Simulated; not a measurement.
CaAlSiH (P3m1) from a database of computed structures at its r2SCAN geometry, run at 3 levels of theory. Calculated for a static, non-magnetic cell.

The r2SCAN input:
```yaml
crystal:
  lattice:
    - [4.1278463541, 0.0, 0.0]
    - [-2.063923177, 3.5748198056, 0.0]
    - [0.0, 0.0, 4.7241713991]
  atoms:
    - { symbol: Ca, position: [0.0, 0.0, 0.9979356759] }
    - { symbol: Al, position: [0.6666666667, 0.3333333333, 0.4556833954] }
    - { symbol: Si, position: [0.3333333333, 0.6666666667, 0.56420941] }
    - { symbol: H, position: [0.6666666667, 0.3333333333, 0.0888715187] }
kpoints:
  mp_grid: { grid: [12, 12, 6] }
  band_path:
    path:
      - [0.0, 0.0, 0.0]
      - [0.5, 0.0, 0.0]
      - [0.3333333333, 0.3333333333, 0.0]
      - [0.0, 0.0, 0.5]
      - [0.5, 0.0, 0.5]
      - [0.3333333333, 0.3333333333, 0.5]
      - [0.0, 0.455729, 0.158854]
    npoints: 1
hamiltonian:
  xc: r2scan
scf:
  occupations: { method: fixed }
  n_extra_bands: 5
output:
  forces: true
  stress: true
  eigenvalues: true
  write_density: true
  write_potential: true
  elf: true
  volumetric_format: npy
```

Main results, then, where recorded, the levels near the gap in eV from the Fermi energy (columns number the bands from 0), one row a point of the path (Γ, M, K, A, L, H, (0, 0.456, 0.159)):
```
Crystal: 4 atoms, lattice volume = 69.711 Å³
Symmetry: 6 space group operations
Space group: P3m1 (ITA 156)
```
```
Basis set: ecut = 500 eV, 1811 PW (Γ)
k-points: 100 of 864 (time reversal used)
SCF 1 converged in 7 iterations: F = -3018.975396 eV  dr2 = 9.37e-9
Free energy (F): -3018.975396 eV
Fermi energy:    6.754599 eV
--- Forces (eV/Å), atoms counted from 1 ---
  atom   1  Ca      0.00000      0.00000    -0.00103
  atom   2  Al      0.00000      0.00000    -0.00552
  atom   3  Si      0.00000      0.00000      0.00664
  atom   4  H       0.00000      0.00000    -0.00002
--- Stress (GPa, compression-positive) ---
       -0.052125       0.000000       0.000000
        0.000000      -0.052125       0.000000
        0.000000       0.000000       0.077591
  P = ⅓ Tr σ = -0.0089 GPa (-0.089 kbar)
```
```tsv
band_4	band_5	band_6	band_7	band_8	band_9	band_10	band_11
-10.344	-4.801	-1.881	-0.796	-0.796	2.013	2.938	2.938
-8.221	-6.956	-3.437	-1.872	-0.817	0.633	2.394	2.794
-7.647	-7.086	-4.171	-2.808	-0.759	1.143	2.702	3.638
-9.686	-6.760	-0.362	-0.362	0.000	1.764	1.764	2.658
-8.033	-6.269	-4.843	-2.063	-2.046	1.433	3.120	4.397
-7.549	-6.494	-4.606	-3.612	-1.837	1.862	4.064	4.470
-8.280	-6.745	-3.743	-1.893	-1.000	0.660	2.230	3.076
```

The r2SCAN gap is indirect, 0.63 eV (A to M), below the direct gap of 1.45 eV at M.

HSE06. Against the first input these blocks differ (the band path and keys that only write files left aside):
```yaml
kpoints:
  mp_grid: { grid: [6, 6, 4] }
hamiltonian:
  xc: hse06
```

```
Basis set: ecut = 420 eV, 1347 PW (Γ)
k-points: 24 of 144 (time reversal used)
SCF 1 stopped early in 4 iterations: F = -3007.605520 eV  dr2 = 3.44e-6
Exchange kernel: α = 0.2500, screened, ω = 0.2079 Å⁻¹, Wigner–Seitz truncation, v(0) = 1045.8755 eV·Å³, q-mesh 6×6×4
SCF 2 stopped early in 6 iterations: F = -3009.388363 eV  dr2 = 1.04e-6
hybrid outer 1: dexx = +8.211e-3 eV, tail = 9.05e-6 eV
SCF 3 converged in 4 iterations: F = -3009.388356 eV  dr2 = 7.34e-10
hybrid outer 2: dexx = +2.887e-7 eV, tail = 3.76e-9 eV, Δε = 9.50e-4 eV, ΔF = 5.33e-4 eV/Å
Free energy (F): -3009.388356 eV
Fermi energy:    6.551424 eV
--- Forces (eV/Å), atoms counted from 1 ---
  atom   1  Ca      0.00000      0.00000      0.01433
  atom   2  Al      0.00000      0.00000      0.03175
  atom   3  Si      0.00000      0.00000      0.01196
  atom   4  H       0.00000      0.00000    -0.05800
--- Stress (GPa, compression-positive) ---
       -0.021068       0.000000       0.000000
        0.000000      -0.021068       0.000000
        0.000000       0.000000       0.079628
  P = ⅓ Tr σ = 0.0125 GPa (0.125 kbar)
```
```tsv
band_4	band_5	band_6	band_7	band_8	band_9	band_10	band_11
-11.067	-5.144	-2.031	-0.802	-0.802	2.296	3.375	3.375
-8.788	-7.460	-3.644	-1.956	-0.803	0.880	2.666	3.009
-8.169	-7.596	-4.436	-2.961	-0.729	1.464	3.035	4.186
-10.338	-7.312	-0.349	-0.349	0.000	2.220	2.220	3.186
-8.571	-6.709	-5.197	-2.244	-2.121	1.683	3.485	4.787
-8.052	-6.942	-4.938	-3.827	-2.003	2.005	4.720	5.274
-8.851	-7.229	-3.988	-1.973	-1.032	0.897	2.505	3.641
```

The HSE06 gap is indirect, 0.88 eV (A to M), below the direct gap of 1.68 eV at M. The mean stress, 0.0 GPa, is small, and the program warns that its thresholds are loose for a hybrid's stress.

PBE0. Against the first input these blocks differ (the band path and keys that only write files left aside):
```yaml
kpoints:
  mp_grid: { grid: [6, 6, 4] }
hamiltonian:
  xc: pbe0
```

```
Basis set: ecut = 420 eV, 1347 PW (Γ)
k-points: 24 of 144 (time reversal used)
SCF 1 stopped early in 4 iterations: F = -3007.606323 eV  dr2 = 3.41e-6
SCF 2 stopped early in 6 iterations: F = -3009.963323 eV  dr2 = 3.57e-6
hybrid outer 1: dexx = +1.449e-2 eV, tail = 2.03e-5 eV
SCF 3 converged in 7 iterations: F = -3009.963394 eV  dr2 = 6.99e-10
hybrid outer 2: dexx = +2.071e-6 eV, tail = 8.56e-9 eV, Δε = 2.14e-3 eV, ΔF = 2.04e-3 eV/Å
Free energy (F): -3009.963394 eV
Fermi energy:    6.227266 eV
--- Forces (eV/Å), atoms counted from 1 ---
  atom   1  Ca      0.00000      0.00000      0.01631
  atom   2  Al      0.00000      0.00000      0.02925
  atom   3  Si      0.00000      0.00000      0.01149
  atom   4  H       0.00000      0.00000    -0.05712
--- Stress (GPa, compression-positive) ---
       -0.153374       0.000000       0.000000
        0.000000      -0.153374       0.000000
        0.000000       0.000000       0.018357
  P = ⅓ Tr σ = -0.0961 GPa (-0.961 kbar)
```
```tsv
band_4	band_5	band_6	band_7	band_8	band_9	band_10	band_11
-11.183	-5.228	-2.107	-0.814	-0.814	2.936	4.039	4.039
-8.894	-7.571	-3.711	-1.984	-0.811	1.495	3.326	3.666
-8.271	-7.702	-4.538	-3.011	-0.740	2.098	3.692	4.878
-10.449	-7.428	-0.338	-0.338	0.000	2.860	2.860	3.850
-8.677	-6.809	-5.295	-2.328	-2.157	2.327	4.164	5.473
-8.154	-7.044	-5.032	-3.913	-2.078	2.652	5.419	5.977
-8.956	-7.338	-4.067	-2.002	-1.038	1.511	3.146	4.323
```

With PBE0 the valence top lies at A and the conduction bottom at M, 1.50 eV higher; the smallest vertical gap, at M, is 2.31 eV. The mean stress, -0.1 GPa, is small, and the program warns that its thresholds are loose for a hybrid's stress.

Small level splittings and stresses of the hybrids carry the error of their coarser meshes.

Totals of different functionals can't be compared.

The meshes of the hybrids are coarse, so their gaps aren't converged to the digits shown.

Wall-clock times with 4 atoms in the input: PBE relaxation, 13 s; PBE band structure, 13 s; r2SCAN single point, 29 s; r2SCAN relaxation, 38 s; PBE0 single point, 1.9 min; HSE06 single point, 1.9 min. They ran on 2 threads of Arm Neoverse N1. Launch command: `dft run input.yaml --threads 2 --pin off --max-ram 2211MiB --backend cpu --events-out ev --progress --plain --runs-dir out`. Each time covers all that its run computed. The hosts were shared, and the program was a development build.
